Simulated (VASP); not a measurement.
# Sr3V2O7 (I4/mmm) in VASP: single point with PBE

Aim: the single point of Sr3V2O7 with PBE.

Everything below comes from runs of VASP 6.6.1. Logs are shortened: lines on timing, memory, paths and dates and some standing lists are left out, and cuts for length are marked.

## (1) The structure

Symmetry: I4/mmm, No. 139, tetragonal system. The conventional cell has a = 3.856 Å, b = 3.856 Å, c = 20.350 Å, α = 90.00°, β = 90.00°, γ = 90.00°. Sr (site symmetry 4/mmm) has 12 O at 2.73 Å as nearest neighbours. Around Sr (site symmetry 4mm) lie 9 O at 2.52 to 2.73 Å. Around V (site symmetry 4mm) lie 6 O at 1.93 to 1.97 Å. Around O (site symmetry 4/mmm) lie 2 V at 1.94 Å. O (site symmetry 4mm) has 1 V at 1.97 Å as nearest neighbours. O (site symmetry 2mm) is surrounded by 2 V at 1.93 Å.

## (2) Single point, PBE

File INCAR:

```
SYSTEM = Sr3V2O7
  PREC = Accurate
  ENCUT = 520
  EDIFF = 1E-6
  ISMEAR = -1
  SIGMA = 0.1
  LREAL = .FALSE.
  LASPH = .TRUE.
  NELM = 100
  ALGO = Fast
  ISIF = 2
  LWAVE = .FALSE.
  LCHARG = .TRUE.
  GGA = PE
  LELF = .TRUE.
  LVHAR = .TRUE.
  NBANDS = 61
```

File KPOINTS:

```
regular mesh
0
G
  5 5 5
  0 0 0
```

File POSCAR:

```
Sr3V2O7
1.0
    0.0000000000      3.8555800000      0.0000000000
    3.8555800000      0.0000000000      0.0000000000
    1.9277900000      1.9277900000    -10.1747550000
Sr V O
3 2 7
Direct
    0.5000000000      0.5000000000      0.0000000000
    0.3158896333      0.3158896333      0.3682207333
    0.6841103667      0.6841103667      0.6317792667
    0.0954628749      0.0954628749      0.8090742502
    0.9045371251      0.9045371251      0.1909257498
    0.0000000000      0.0000000000      0.0000000000
    0.1922531754      0.1922531754      0.6154936492
    0.8077468246      0.8077468246      0.3845063508
    0.5951544945      0.0951544945      0.8096910110
    0.0951544945      0.5951544945      0.8096910110
    0.4048455055      0.9048455055      0.1903089890
    0.9048455055      0.4048455055      0.1903089890
```

Potentials or basis: VASP PAW PBE potentials, release 64 (Sr_sv, V_sv, O).

Run with:

```sh
$ cat potpaw_PBE.64/Sr_sv/POTCAR potpaw_PBE.64/V_sv/POTCAR potpaw_PBE.64/O/POTCAR > POTCAR
$ mpirun -np 1 vasp_std > vasp.out
```

OUTCAR:

```text
SYSTEM = Sr3V2O7
   PREC = Accurate
   ENCUT = 520
   EDIFF = 1E-6
   ISMEAR = -1
   LREAL = .FALSE.
   LASPH = .TRUE.
   NELM = 100
   ISIF = 2
   GGA = PE

 ion  position               nearest neighbor table
   1  0.500  0.500  0.000-   6 2.73   6 2.73   6 2.73   6 2.73  10 2.73  11 2.73  12 2.73   9 2.73
                            11 2.73  10 2.73  12 2.73   9 2.73   5 3.35   4 3.35   4 3.35   5 3.35
   2  0.316  0.316  0.368-   7 2.52  11 2.64  12 2.64  11 2.64  12 2.64   8 2.73   8 2.73   8 2.73
                             8 2.73   5 3.27   5 3.27   5 3.27   5 3.27   1 3.75   3 3.82   3 3.82
   3  0.684  0.684  0.632-   8 2.52   9 2.64  10 2.64   9 2.64  10 2.64   7 2.73   7 2.73   7 2.73
                             7 2.73   4 3.27   4 3.27   4 3.27   4 3.27   1 3.75   2 3.82   2 3.82
   4  0.095  0.095  0.809-   9 1.93  10 1.93  10 1.93   9 1.93   6 1.94   7 1.97   3 3.27   3 3.27
                             3 3.27   3 3.27   1 3.35   1 3.35   1 3.35   1 3.35
   5  0.905  0.905  0.191-  11 1.93  12 1.93  11 1.93  12 1.93   6 1.94   8 1.97   2 3.27   2 3.27
                             2 3.27   2 3.27   1 3.35   1 3.35   1 3.35   1 3.35
   6  0.000  0.000  0.000-   4 1.94   5 1.94   1 2.73   1 2.73   1 2.73   1 2.73
   7  0.192  0.192  0.615-   4 1.97   2 2.52   3 2.73   3 2.73   3 2.73   3 2.73
   8  0.808  0.808  0.385-   5 1.97   3 2.52   2 2.73   2 2.73   2 2.73   2 2.73
   9  0.595  0.095  0.810-   4 1.93   4 1.93   3 2.64   3 2.64   1 2.73   1 2.73
  10  0.095  0.595  0.810-   4 1.93   4 1.93   3 2.64   3 2.64   1 2.73   1 2.73
  11  0.405  0.905  0.190-   5 1.93   5 1.93   2 2.64   2 2.64   1 2.73   1 2.73
  12  0.905  0.405  0.190-   5 1.93   5 1.93   2 2.64   2 2.64   1 2.73   1 2.73

  LATTYP: Found a body centered tetragonal cell.
 ALAT       =     3.8555800000
 C/A-ratio  =     5.2779374309

  Lattice vectors:

 A1 = (  -1.9277900000,   1.9277900000,  10.1747550000)
 A2 = (   1.9277900000,  -1.9277900000,  10.1747550000)
 A3 = (   1.9277900000,   1.9277900000, -10.1747550000)

Analysis of symmetry for initial positions (statically):
=====================================================================
 Subroutine PRICEL returns:
 Original cell was already a primitive cell.

 Routine SETGRP: Setting up the symmetry group for a
 body centered tetragonal supercell.

 Subroutine GETGRP returns: Found 16 space group operations
 (whereof 16 operations were pure point group operations)
 out of a pool of 16 trial point group operations.

The static configuration has the point symmetry D_4h.

Analysis of symmetry for dynamics (positions and initial velocities):
=====================================================================
 Subroutine PRICEL returns:
 Original cell was already a primitive cell.

 Routine SETGRP: Setting up the symmetry group for a
 body centered tetragonal supercell.

 Subroutine GETGRP returns: Found 16 space group operations
 (whereof 16 operations were pure point group operations)
 out of a pool of 16 trial point group operations.

The dynamic configuration has the point symmetry D_4h.

 Subroutine INISYM returns: Found 16 space group operations
 (whereof 16 operations are pure point group operations),
 and found     1 'primitive' translations

----------------------------------------------------------------------------------------

                                     Primitive cell

  volume of cell :     151.2528

  direct lattice vectors                    reciprocal lattice vectors
     0.000000000  3.855580000  0.000000000     0.000000000  0.259364350  0.049141232
     3.855580000  0.000000000  0.000000000     0.259364350  0.000000000  0.049141232
     1.927790000  1.927790000-10.174755000     0.000000000  0.000000000 -0.098282465

  length of vectors
     3.855580000  3.855580000 10.533678744     0.263978648  0.263978648  0.098282465

  position of ions in fractional coordinates (direct lattice)
     0.500000000  0.500000000  0.000000000
     0.315889633  0.315889633  0.368220733
     0.684110367  0.684110367  0.631779267
     0.095462875  0.095462875  0.809074250
     0.904537125  0.904537125  0.190925750
     0.000000000  0.000000000  0.000000000
     0.192253175  0.192253175  0.615493649
     0.807746825  0.807746825  0.384506351
     0.595154495  0.095154495  0.809691011
     0.095154495  0.595154495  0.809691011
     0.404845505  0.904845505  0.190308989
     0.904845505  0.404845505  0.190308989

  ion indices of the primitive-cell ions
   primitive index   ion index
[... 26 lines left out ...]
     0.000000000  0.000000000 -0.019656493     0.000000000  0.000000000  0.200000000

  Length of vectors
     0.052795730  0.052795730  0.019656493

  Shift w.r.t. Gamma in fractional coordinates (k-lattice)
     0.000000000  0.000000000  0.000000000

 Subroutine IBZKPT returns following result:
 ===========================================

 Found     18 irreducible k-points:

 Following reciprocal coordinates:
            Coordinates               Weight
  0.000000  0.000000  0.000000      1.000000
  0.200000  0.000000  0.000000      8.000000
  0.400000  0.000000  0.000000      8.000000
  0.200000  0.200000  0.000000      8.000000
  0.400000  0.200000  0.000000     16.000000
 -0.400000  0.200000  0.000000     16.000000
[... 10 lines left out ...]
  0.000000  0.000000  0.400000      2.000000
 -0.200000  0.000000  0.400000      4.000000
   k-points           NKPTS =     18   k-points in BZ     NKDIM =     18   number of bands    NBANDS=     61
   number of dos      NEDOS =    301   number of ions     NIONS =     12
   total plane-waves  NPLWV =  72000
   dimension x,y,z NGX =    30 NGY =   30 NGZ =   80
   dimension x,y,z NGXF=    60 NGYF=   60 NGZF=  160
   ions per type =               3   2   7
   NGX,Y,Z   is equivalent  to a cutoff of  12.94, 12.94, 12.63 a.u.
   NGXF,Y,Z  is equivalent  to a cutoff of  25.87, 25.87, 25.25 a.u.
 SYSTEM =  Sr3V2O7
   PREC   = accura    normal or accurate (medium, high low for compatibility)
   ISTART =      0    job   : 0-new  1-cont  2-samecut
   ICHARG =      2    charge: 1-file 2-atom 10-const
   ISPIN  =      1    spin polarized calculation?
   LNONCOLLINEAR =      F non collinear calculations
   LSORBIT =      F    spin-orbit coupling
   LASPH  =      T    aspherical Exc in radial PAW
   ENCUT  =  520.0 eV  38.22 Ry    6.18 a.u.   7.17  7.17 19.59*2*pi/ulx,y,z
   NELM   =    100;   NELMIN=  2; NELMDL= -5     # of ELM steps
   EDIFF  = 0.1E-05   stopping-criterion for ELM
   LREAL  =      F    real-space projection
   EDIFFG = 0.1E-04   stopping-criterion for IOM
   NSW    =      0    number of steps for IOM
   IBRION =     -1    ionic relax: 0-MD 1-quasi-New 2-CG
   NFREE  =      0    steps in history (QN), initial steepest desc. (CG)
   ISIF   =      2    stress and relaxation
   ISYM   =      2    0-nonsym 1-usesym 2-fastsym
   POTIM  = 0.5000    time-step for ionic-motion
   TEBEG  =    0.0;   TEEND  =   0.0 temperature during run
   PSTRESS=    0.0 pullay stress
   NELECT =      98.0000    total number of electrons
   NUPDOWN=      -1.0000    fix difference up-down
   EMIN   =  10.00;   EMAX   =-10.00  energy-range for DOS
   EFERMI =   0.00;   METHOD = LEGACY
   ISMEAR =    -1;   SIGMA  =   0.10  broadening in eV -4-tet -1-fermi 0-gaus
   EFERMI_NEDOS =   21; number of points for ismear=-14 and -15
   IALGO  =     68    algorithm
   IMIX   =      4    mixing-type and parameters
     AMIX     =   0.40;   BMIX     =  1.00
     AMIX_MAG =   1.60;   BMIX_MAG =  1.00
  volume/ion in A,a.u.               =      12.60        85.06
  Fermi-wavevector in a.u.,A,eV,Ry     =   1.416606  2.676997 27.303796  2.006772
  Thomas-Fermi vector in A             =   2.537923
   LORBIT       =      0    0 simple, 1 ext, 2 COOP (PROOUT), +10 PAW based schemes
   GGA     = PE    functional components
   LHFCALC =     F    Hartree Fock is set to
   AEXX    =    0.0000 exact exchange contribution
   IVDW    =     0    specifies the selected vdW correction
   LEPSILON=     F    determine dielectric tensor
   LRPA    =     F    only Hartree local field effects (RPA)
 non-spin polarized calculation
 RMM-DIIS sequential band-by-band and
  energy-cutoff  :      520.00
  volume of cell :      151.25
 maximum number of plane-waves:      4103
 NGX is ok and might be reduce to    30
   NGX = 15   NGY = 15   NGZ = 39

 number of electron      97.9999989 magnetization

 Free energy of the ion-electron system (eV)
  ---------------------------------------------------
  ext. energy  EPLUGINS =         0.00000000
  ---------------------------------------------------
  free energy    TOTEN  =       -90.75550445 eV

  energy without entropy =      -90.59190581  energy(sigma->0) =      -90.67370513

 E-fermi :   5.5165     XC(G=0): -11.0532

 val. band max:        5.5022707581   @ k =   0.2000   0.0000   0.0000
 cond. band min:       5.5434888693   @ k =  -0.2000   0.0000   0.2000
 fundamental gap:      0.0412181112
 Fermi energy:         5.5165465131

 k-point     1 :       0.0000    0.0000    0.0000
  band No.  band energies     occupation
      1     -60.3410      2.00000
      2     -60.3406      2.00000
      3     -34.1762      2.00000
      4     -34.1748      2.00000
      5     -34.1748      2.00000
      6     -34.1740      2.00000
[... 1141 lines left out ...]
     60      10.5659      0.00000
     61      10.7260      0.00000

------------------------ aborting loop because EDIFF is reached ----------------------------------------

  FORCE on cell =-STRESS in cart. coord.  units (eV):
  Direction    XX          YY          ZZ          XY          YZ          ZX
  --------------------------------------------------------------------------------------
  -------------------------------------------------------------------------------------
  Total        0.3933061      0.3933061      0.2709782      0.0000000     -0.0000000      0.0000000
  in kB        4.1661781      4.1661781      2.8703938      0.0000000     -0.0000000      0.0000000
  external PRESSURE =       3.7342500 kB  Pullay stress =       0.0000000 kB

 VOLUME and BASIS-vectors are now :
 -----------------------------------------------------------------------------
  energy-cutoff  :      520.00
  volume of cell :      151.25
      direct lattice vectors                 reciprocal lattice vectors
     0.000000000  3.855580000  0.000000000     0.000000000  0.259364350  0.049141232
     3.855580000  0.000000000  0.000000000     0.259364350  0.000000000  0.049141232
     1.927790000  1.927790000-10.174755000     0.000000000  0.000000000 -0.098282465

 POSITION                                       TOTAL-FORCE (eV/Angst)
 -----------------------------------------------------------------------------------
      1.92779      1.92779      0.00000         0.000000     -0.000000      0.000000
      1.92779      1.92779     -3.74656         0.000000      0.000000     -0.017690
      3.85558      3.85558     -6.42820        -0.000000     -0.000000      0.017690
      1.92779      1.92779     -8.23213        -0.000000      0.000000     -0.031111
      3.85558      3.85558     -1.94262        -0.000000      0.000000      0.031111
      0.00000      0.00000      0.00000        -0.000000      0.000000      0.000000
      1.92779      1.92779     -6.26250        -0.000000     -0.000000      0.044611
      3.85558      3.85558     -3.91226         0.000000      0.000000     -0.044611
      1.92779      3.85558     -8.23841        -0.000000      0.000000     -0.005702
      3.85558      1.92779     -8.23841         0.000000     -0.000000     -0.005702
      3.85558      1.92779     -1.93635         0.000000     -0.000000      0.005702
      1.92779      3.85558     -1.93635        -0.000000      0.000000      0.005702
 -----------------------------------------------------------------------------------
    total drift:                               -0.000000      0.000000     -0.000000

  FREE ENERGIE OF THE ION-ELECTRON SYSTEM (eV)
  ---------------------------------------------------
  free  energy   TOTEN  =       -90.7555044465 eV

  energy  without entropy=      -90.5919058072  energy(sigma->0) =      -90.67370513
```

Run time: 3.7 min. Hardware: 1 thread of AMD EPYC 9R14 (Zen 4), shared host; peak memory 0.3 GiB.

Results:

* Free energy: -90.7555 eV
* Pressure: 0.4 GPa
* Largest force: 0.045 eV/Å
* Band gap on the k mesh: none (metal or under the smearing width)

Forces in eV/Å, atoms in the order of the input:
```
Sr   0.000  0.000  0.000
Sr   0.000  0.000 -0.018
Sr   0.000  0.000  0.018
V    0.000  0.000 -0.031
V    0.000  0.000  0.031
O    0.000  0.000  0.000
O    0.000  0.000  0.045
O    0.000  0.000 -0.045
O    0.000  0.000 -0.006
O    0.000  0.000 -0.006
O    0.000  0.000  0.006
O    0.000  0.000  0.006
```

Caveat: the run has no spin polarisation; semilocal functionals often make such compounds metallic where correlation or magnetic order opens a gap, which also shifts bond lengths. With open d or f shells a metallic result of PBE can be an artefact of self-interaction; +U or a hybrid may open a gap.
